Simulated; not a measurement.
# InGaAs2: how the energy converges with the cutoff

InGaAs2, P1, a = 7.408 Å, b = 7.444 Å, c = 7.357 Å, α, β, γ = 33.2°, 33.0°, 33.4°. The program: r2SCAN, PAW, cutoff varied, Γ-centred 8×8×8 mesh on 4 atoms, Gaussian smearing 0.10 eV; no spin polarisation. Single points at one geometry with displaced atoms, the cutoff alone changed; ΔE is the energy at zero smearing over the run at 600 eV. The runs up to 350 eV lie under the cutoff recommended for these PAW datasets.

| cutoff (eV) | ΔE (meV/atom) |
| --- | --- |
| 200 | ? |
| 250 | 938.68 |
| 300 | 85.15 |
| 350 | 6.96 |
| 500 | 0.53 |

Assume ΔE falls exponentially with the cutoff, fit y = ln ΔE against x, the cutoff in eV, to the other rows, and predict the missing value.

y = 6.844, 4.444, 1.940, -0.635. Means x = 350.0, y = 3.1482; Σ(Δx)² = 35000, ΣΔxΔy = -1002; the slope is their ratio. y = 13.17 − 0.02862 x, a factor of ten per 80 eV. At 200 eV this gives ΔE = 1713.00 meV/atom. The run gave 6751.69, a ratio of 0.25. Between neighbouring rows the decay runs from a factor of ten per 46 eV to one per 134 eV, so one exponential is only a rough guide. The fast fall gives way to a slow tail, so a fit to low cutoffs promises convergence too early.

Cost: 6 runs of about 4.8 core-minutes in all, on AMD EPYC 9R45 (Zen 5) (shared hosts).